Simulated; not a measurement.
Equation of state of MnRh

```yaml
crystal:
  lattice:
    - [3.02749, 0.00000, 0.00000]
    - [0.00000, 3.02749, 0.00000]
    - [0.00000, 0.00000, 3.02749]
  atoms:
    - { symbol: Mn, position: [0.00000, 0.00000, 0.00000] }
    - { symbol: Rh, position: [0.50000, 0.50000, 0.50000] }
```

Structure from Materials Project entry mp-417 (possibly hypothetical), not relaxed further.

Other magnetic orders may lie lower; this is the state that the run reached.

All numbers are computed: DFT, PBE, all-electron LAPW, scalar-relativistic; DFT, PBE, PAW with the program's default frozen-core files, scalar-relativistic.

For LAPW: a Γ-centred 11×11×11 k mesh, Fermi–Dirac smearing of 0.05 eV, basis error target 1 meV/atom, spin-polarised from start moments Mn1 4, Rh2 1 μB. PAW takes a cutoff of 420 eV at this cell. The runs share mesh, smearing and spin set-up. Plane-wave (PAW) pressures include the program's estimate of the Pulay term.

The cell above is scaled evenly, with fractional coordinates and shape held.

```tsv
V/V(cell)	V (Å³/atom)	P, LAPW (GPa)	P, PAW (GPa)	moment, LAPW (μB)	free energy over the lowest listed, PAW (meV/atom)
0.9405	13.049	14.19	14.22	4.02	37.1
0.9700	13.458	?	?	?	?
1.0000	13.875	0.83	0.87	4.06	0.0
1.0300	14.291	-4.37	-4.34	4.07	4.7
1.0600	14.707	-8.66	-8.62	4.09	21.7
```

Task: Fill in the row V/V(cell) = 0.9700.

Result: P, LAPW (GPa) = 7.05, P, PAW (GPa) = 7.09, moment, LAPW (μB) = 4.04, free energy over the lowest listed, PAW (meV/atom) = 10.1.

Task: What do Birch–Murnaghan fits to the pressures give?

Result: LAPW: V0 = 13.94 Å³/atom, B0 = 184 GPa, B0′ = 4.8; PAW: V0 = 13.94 Å³/atom, B0 = 184 GPa, B0′ = 4.8.

PAW's V0 lies 0.02 % from the all-electron value and its B0 -0.1 %. Symmetry fixes shape and coordinates here, so this is the relaxed modulus.

Time and hardware: 10 timed runs behind this (inputs of 2 atoms) took 4 to 34 s of wall time each (median 15 s), on one thread of AMD EPYC 9R45 (Zen 5). Launch command: `dft run input.yaml --threads 1 --pin off --max-ram 3072MiB --backend cpu --events-out ev --progress --plain --runs-dir out`. The hosts were shared with other jobs. The program was a development build.
